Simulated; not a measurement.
# NbW (Cmmm): further runs

Runs on NbW. Level: PBEsol. Tasks: band structure, phonons, elastic constants.

Everything below comes from runs of the program. Logs are shortened: lines on timing, memory, paths and dates and some standing lists are left out, and cuts for length are marked.

## (1) The structure

Symmetry: Cmmm, No. 65, orthorhombic system. Conventional cell: a = 3.235 Å, b = 4.547 Å, c = 4.598 Å, α = 90.00°, β = 90.00°, γ = 90.00°. Around W (site symmetry mmm) lie 4 W at 2.79 Å and 4 Nb at 2.81 Å. Nb (site symmetry mmm) is surrounded by 4 Nb at 2.79 Å and 4 W at 2.81 Å.

The cell comes from a database or a generator and needn't be the stable form of this composition.

## (2) Band structure, PBEsol, spin-orbit coupling, no magnetisation

File input.yaml:

```yaml
crystal:
  lattice:
    - [1.61742925, -2.2736268592, 0.0]
    - [1.61742925, 2.2736268592, 0.0]
    - [0.0, 0.0, 4.5984946638]
  atoms:
    - { symbol: W, position: [0.5, 0.5, 0.5] }
    - { symbol: Nb, position: [0.0, 0.0, 0.0] }
hamiltonian:
  xc: pbesol
  pseudopotentials: { kind: paw_fr }
magnetization:
  noncollinear: true
  spin_orbit: true
kpoints:
  mp_grid: { grid: [10, 10, 6] }
  band_path:
    path:
      - [[0.0, 0.0, 0.0], [0.3765179691, 0.3765179691, 0.0], [0.0, 0.5, 0.0], [0.0, 0.5, 0.5], [0.3765179691, 0.3765179691, 0.5], [0.0, 0.0, 0.5], [0.0, 0.0, 0.0], [-0.5, 0.5, 0.0], [-0.3765179691, 0.6234820309, 0.0], [-0.3765179691, 0.6234820309, 0.5], [-0.5, 0.5, 0.5], [-0.5, 0.5, 0.0]]
      - [[0.0, 0.0, 0.5], [-0.5, 0.5, 0.5]]
    npoints: 14
scf:
  occupations: { method: fermi_dirac, width: 0.05 }
  n_extra_bands: 6
output:
  forces: true
  stress: true
  eigenvalues: true
  fatbands: false
```

Potentials or basis: built-in PAW.

Launch:

```
> dft run input.yaml --threads 2 --pin off --max-ram 5632MiB --backend cpu --events-out ev --progress --plain --runs-dir out
```

What it wrote:

```text
Warning: RAYON_NUM_THREADS=2 ignored (pool sized by the plan → 2); use --threads N
scf.n_extra_bands = 6 over 27 filled bands (N_el = 27.0): the run solves 33 bands
Engine: dft, x86_64-unknown-linux-gnu
Pseudopotentials: kind: paw_fr
Pseudopotential: W, paw_fr, valence charge 14, recommended cutoff 420 eV (normal), W.paw#standard-fr
Pseudopotential: Nb, paw_fr, valence charge 13, recommended cutoff 420 eV (normal), Nb.paw#standard-fr
Functional definition: PBEsol
  exchange = pbesol_x
  correlation = pbesol_c
non-collinear run that drives no moment, with spin-orbit: no starting moment large enough to seed its density (crystal.atoms[].spin), no starting occupations that ask for one, no magnetisation constraint and no magnetic field, so the semilocal B_xc is pinned to zero
Crystal: 2 atoms, lattice volume = 33.821 Å³
Basis set: ecut = 420 eV, 649 PW (Γ), exchange–correlation on 40×40×64 points (8 copies of the dense FFT grid, shifted against one another)
Bands: 33, of which v1, the nominal top of the filled ones, is band 27 counted from 1 (26 counted from 0)
Symmetry: 8 space group operations + 8 with time reversal
Magnetic group: BNS 65.482 (UNI 580), of the structure as read, at distance tolerance 3.2e-5 Å
k-points: 124 of 600
Projection manifold: j_resolved (fully-relativistic pseudo-atomic orbitals)
Non-local potential: W, projectors of the file, l = 0: 3, l = 1: 4, l = 2: 4, l = 3: 2
Non-local potential: Nb, projectors of the file, l = 0: 3, l = 1: 4, l = 2: 4, l = 3: 2
PAW form: soft (Blöchl's): semilocal exchange-correlation on the pseudo side does not see the compensation charge
PAW frozen core: W, regenerated for the run's functional, and the local potential with it (the file was generated under x = pbe(κ = 0.804, μ = 0.2195149727645171), c = pbe(β = 0.06672455060314922))
PAW frozen core: Nb, regenerated for the run's functional, and the local potential with it (the file was generated under x = pbe(κ = 0.804, μ = 0.2195149727645171), c = pbe(β = 0.06672455060314922))
PAW one-centre angular grid: W, 590 points (default); XC on 64 Gauss nodes
PAW one-centre angular grid: Nb, 590 points (default); XC on 64 Gauss nodes
Initial density: superposition of atomic densities (chi_scale 0.1, normalization cell, long waves kept (reshape's long-wave potential 0.00 eV rms))
Initial wavefunctions: pseudopotential atomic-orbital guess
Functional: x = pbesol(κ = 0.804, μ = 0.12345679012345678), c = pbesol(β = 0.046)
SCF iter   1: F=—  HF=-14778.786527 eV  |F-HF|=—  |Δ(HF+E_count)|=         —  Δρ=9.97e-2  dr2=8.45e0  dr2_m=0.00e0 (ungated)  ethr=3.10e-3  |M|=0.00e0 ∫|m|=0.00e0 μB  |m|>n=0.0e0 m-floor=0.0e0 τ_xc=0.0e0  β_m=0.30  ⟨swp⟩=5.5  Hψ=19566  notcnv=0  defer=7
preconditioner: auto → none  [metal: Δε(μ)=0.031 eV  Ē_g=4.838 eV  σ=0.050 eV  W_gap=0.15  n_scr=6 (ndim 8)  ℏωp=21.2 eV  f_vac=0.000  D(μ)=1.73/eV (n_scr^D=18)  sad-step TF]
SCF iter   2: F=—  HF=-14777.798523 eV  |F-HF|=—  |Δ(HF+E_count)|=   9.88e-1  Δρ=6.23e-2  dr2=2.56e0  dr2_m=0.00e0 (ungated)  ethr=3.10e-3  |M|=0.00e0 ∫|m|=0.00e0 μB  |m|>n=0.0e0 m-floor=0.0e0 τ_xc=0.0e0  β_m=0.49  ⟨swp⟩=2.5  Hψ=6985  notcnv=0  defer=111
SCF iter   3: F=—  HF=-14777.301239 eV  |F-HF|=—  |Δ(HF+E_count)|=   4.97e-1  Δρ=2.35e-2  dr2=5.34e-1  dr2_m=0.00e0 (ungated)  ethr=3.10e-3  |M|=0.00e0 ∫|m|=0.00e0 μB  |m|>n=0.0e0 m-floor=0.0e0 τ_xc=0.0e0  β_m=0.44  ⟨swp⟩=3.2  Hψ=8390  notcnv=0  defer=113
SCF iter   4: F=—  HF=-14777.244426 eV  |F-HF|=—  |Δ(HF+E_count)|=   5.68e-2  Δρ=7.70e-3  dr2=3.27e-2  dr2_m=0.00e0 (ungated)  ethr=1.98e-3  |M|=0.00e0 ∫|m|=0.00e0 μB  |m|>n=0.0e0 m-floor=0.0e0 τ_xc=0.0e0  β_m=0.54  ⟨swp⟩=2.4  Hψ=6446  notcnv=0  defer=110
SCF iter   5: F=—  HF=-14777.243632 eV  |F-HF|=—  |Δ(HF+E_count)|=   7.94e-4  Δρ=2.55e-3  dr2=3.84e-3  dr2_m=0.00e0 (ungated)  ethr=1.21e-4  |M|=0.00e0 ∫|m|=0.00e0 μB  |m|>n=0.0e0 m-floor=0.0e0 τ_xc=0.0e0  β_m=0.50  ⟨swp⟩=2.5  Hψ=6505  notcnv=0  defer=110
SCF iter   6: F=—  HF=-14777.243376 eV  |F-HF|=—  |Δ(HF+E_count)|=   2.56e-4  Δρ=8.91e-4  dr2=4.57e-4  dr2_m=0.00e0 (ungated)  ethr=1.42e-5  |M|=0.00e0 ∫|m|=0.00e0 μB  |m|>n=0.0e0 m-floor=0.0e0 τ_xc=0.0e0  β_m=0.62  ⟨swp⟩=1.2  Hψ=4074  notcnv=0  defer=110
SCF iter   7: F=—  HF=-14777.243348 eV  |F-HF|=—  |Δ(HF+E_count)|=   2.74e-5  Δρ=1.33e-4  dr2=8.23e-6  dr2_m=0.00e0 (ungated)  ethr=1.69e-6  |M|=0.00e0 ∫|m|=0.00e0 μB  |m|>n=0.0e0 m-floor=0.0e0 τ_xc=0.0e0  β_m=0.76  ⟨swp⟩=2.0  Hψ=4639  notcnv=0  defer=110
SCF iter   8: F=—  HF=-14777.243349 eV  |F-HF|=—  |Δ(HF+E_count)|=   6.47e-7  Δρ=1.17e-5  dr2=2.30e-8  dr2_m=0.00e0 (ungated)  ethr=3.70e-10  |M|=0.00e0 ∫|m|=0.00e0 μB  |m|>n=0.0e0 m-floor=0.0e0 τ_xc=0.0e0  β_m=0.78  ⟨swp⟩=8.8  Hψ=21795  notcnv=0
SCF iter   9: F=-14777.243349 eV  HF=-14777.243349 eV  |F-HF|=9.09e-10  |Δ(HF+E_count)|=   3.39e-9  Δρ=2.05e-6  dr2=1.30e-9  dr2_m=0.00e0 (ungated)  ethr=8.50e-11  |M|=0.00e0 ∫|m|=0.00e0 μB  |m|>n=0.0e0 m-floor=0.0e0 τ_xc=0.0e0  ⟨swp⟩=1.1  Hψ=12106  notcnv=0
SCF 1 converged in 9 iterations: F = -14777.243349 eV  dr2 = 1.30e-9
NSCF: frozen V_eff on 170 k-points
SCF converged after 9 iterations
Magnetization: |M| = 0.0000 μB,  M = (+0.0000, +0.0000, +0.0000) μB
Absolute magnetization: 0.0000 μB (∫|m|)
  site 0: m = (+0.0000, +0.0000, +0.0000) μB, |m| = 0.0000 μB  (R = 1.15 Å)
  site 1: m = (+0.0000, +0.0000, +0.0000) μB, |m| = 0.0000 μB  (R = 1.15 Å)
Free energy (F): -14777.243349 eV
Harris-Foulkes:  -14777.243349 eV  (|F-HF|=9.09e-10)
Internal energy: -14777.229613 eV  (E = F + TS)
E sigma→0 (E₀):  -14777.236481 eV
Entropy (-TS):   -0.013736 eV (-6.868 meV/atom)
Fermi energy:    19.557828 eV
--- Per-component energies (eV) ---
  E_band       = -159.886960
  E_kinetic    = 844.177075
  E_local      = -1307.586067  (includes V_loc(G=0)·N_el)
  E_nonlocal   = 120.140655
  E_hartree    = 434.403517
  E_xc         = -439.067075
  E_vxc        = -450.652195  (∫ρ·V_xc dr)
  E_paw        = -11474.884343  (= ΣΔE_a)
  E_vpaw       = -234.773847  (= ΣTr[D̂ρ^β])
  E_aug_tail   = -0.000060  (compensation charges beyond the density's cutoff)
  E_ewald      = -2954.829539
  E_core_change = 0.416225  (= ΣΔE_core)
  E_smearing   = -0.013736  (= −TS)
  E_closure    = 0.000000  (closes the sum)
  Σ components = -14777.243349   (vs F -14777.243349, Δ=0.00e0)
--- Forces (eV/Å), atoms counted from 1 ---
  atom   1  W      0.00000000     0.00000000     0.00000000
  atom   2  Nb     0.00000000     0.00000000     0.00000000
  max |Σ_I F_I| component: 0.00e0 eV/Å
--- Stress (GPa, compression-positive) ---
       -7.025466       0.000000       0.000000
        0.000000      -6.402315       0.000000
        0.000000       0.000000      -6.475153
  P = ⅓ Tr σ = -6.6343 GPa (-66.343 kbar)
--- Band table (eV; the first three rows and the last of 124) ---
  k-point 0: bands = ["-53.5862", "-53.5862", "-34.4956", "-34.4956", "-24.8892", "-24.8892", "-15.2179", "-15.2179", "-14.7655", "-14.7655", "-11.6793", "-11.6793", "-9.6749", "-9.6749", "-9.2335", "-9.2335", "12.0018", "12.0018", "15.1457", "15.1457", "17.2398", "17.2398", "19.4108", "19.4108", "19.4503", "19.4503", "19.7374", "19.7374", "21.3235", "21.3235", "22.4431", "22.4431", "22.6287"]
  k-point 1: bands = ["-53.5862", "-53.5862", "-34.4963", "-34.4963", "-24.8879", "-24.8879", "-15.2028", "-15.2028", "-14.7641", "-14.7641", "-11.6934", "-11.6934", "-9.6937", "-9.6937", "-9.2347", "-9.2347", "12.2804", "12.2804", "15.2278", "15.2278", "17.3430", "17.3430", "19.2833", "19.2833", "19.4382", "19.4382", "19.9303", "19.9303", "20.5595", "20.5595", "22.3007", "22.3007", "22.6153"]
  k-point 2: bands = ["-53.5861", "-53.5861", "-34.4978", "-34.4978", "-24.8852", "-24.8852", "-15.1723", "-15.1723", "-14.7612", "-14.7612", "-11.7224", "-11.7224", "-9.7308", "-9.7308", "-9.2371", "-9.2371", "12.9770", "12.9770", "15.3369", "15.3369", "17.6177", "17.6177", "18.9103", "18.9103", "19.0933", "19.0933", "19.4419", "19.4419", "20.7362", "20.7362", "21.9738", "21.9738", "22.6054"]
  k-point 123: bands = ["-53.4912", "-53.4912", "-34.2164", "-34.2164", "-25.1225", "-25.1225", "-15.6148", "-15.6148", "-15.2315", "-15.2315", "-12.2467", "-12.2467", "-10.3355", "-10.3355", "-9.8550", "-9.8550", "15.8320", "15.8320", "16.3957", "16.3957", "17.1099", "17.1099", "17.3191", "17.3191", "19.6658", "19.6658", "20.2543", "20.2543", "20.4911", "20.4911", "21.3899", "21.3899", "25.5630"]
```

Run time: 15 s. Hardware: 2 threads of Intel Xeon 6975P-C (Granite Rapids), shared host; peak memory 0.61 GiB.

Results:

- Free energy: -14777.2433 eV
- Pressure: -6.6 GPa
- Band gap on the k mesh: none (metal or under the smearing width)

Levels at the corners of the path, in eV from the Fermi level:
| point | band 22 | band 23 | band 24 | band 25 | band 26 | band 27 | band 28 | band 29 | band 30 | band 31 |
| --- | --- | --- | --- | --- | --- | --- | --- | --- | --- | --- |
| Γ | -2.32 | -0.15 | -0.15 | -0.11 | -0.11 | 0.18 | 0.18 | 1.77 | 1.77 | 2.89 |
| X | -3.25 | -2.24 | -2.24 | 0.16 | 0.16 | 2.75 | 2.75 | 3.17 | 3.17 | 3.50 |
| S | -2.11 | -1.85 | -1.85 | -0.95 | -0.95 | -0.82 | -0.82 | 2.47 | 2.47 | 3.16 |
| R | -2.41 | -2.00 | -2.00 | 1.33 | 1.33 | 2.35 | 2.35 | 2.92 | 2.92 | 3.14 |
| A | -2.13 | -1.97 | -1.97 | -1.86 | -1.86 | -1.74 | -1.74 | 3.37 | 3.37 | 3.60 |
| Z | -1.71 | -0.93 | -0.93 | -0.88 | -0.88 | -0.43 | -0.43 | 2.15 | 2.15 | 2.37 |
| Γ | -2.32 | -0.15 | -0.15 | -0.11 | -0.11 | 0.18 | 0.18 | 1.77 | 1.77 | 2.89 |
| Y | -4.30 | -2.20 | -2.20 | 1.83 | 1.83 | 3.03 | 3.03 | 3.87 | 3.87 | 5.59 |
| X1 | -3.25 | -2.24 | -2.24 | 0.16 | 0.16 | 2.75 | 2.75 | 3.17 | 3.17 | 3.50 |
| A1 | -2.13 | -1.97 | -1.97 | -1.86 | -1.86 | -1.74 | -1.74 | 3.37 | 3.37 | 3.60 |
| T | -2.45 | -2.24 | -2.24 | 0.11 | 0.11 | 0.70 | 0.70 | 0.93 | 0.93 | 1.83 |
| Y | -4.30 | -2.20 | -2.20 | 1.83 | 1.83 | 3.03 | 3.03 | 3.87 | 3.87 | 5.59 |
| Z | -1.71 | -0.93 | -0.93 | -0.88 | -0.88 | -0.43 | -0.43 | 2.15 | 2.15 | 2.37 |
| T | -2.45 | -2.24 | -2.24 | 0.11 | 0.11 | 0.70 | 0.70 | 0.93 | 0.93 | 1.83 |

Caveat: the PAW data sets come from PBE, with cores solved anew for the run's functional, which leaves a small shift of forces and pressure.

(Continued in part 2 of 2.)
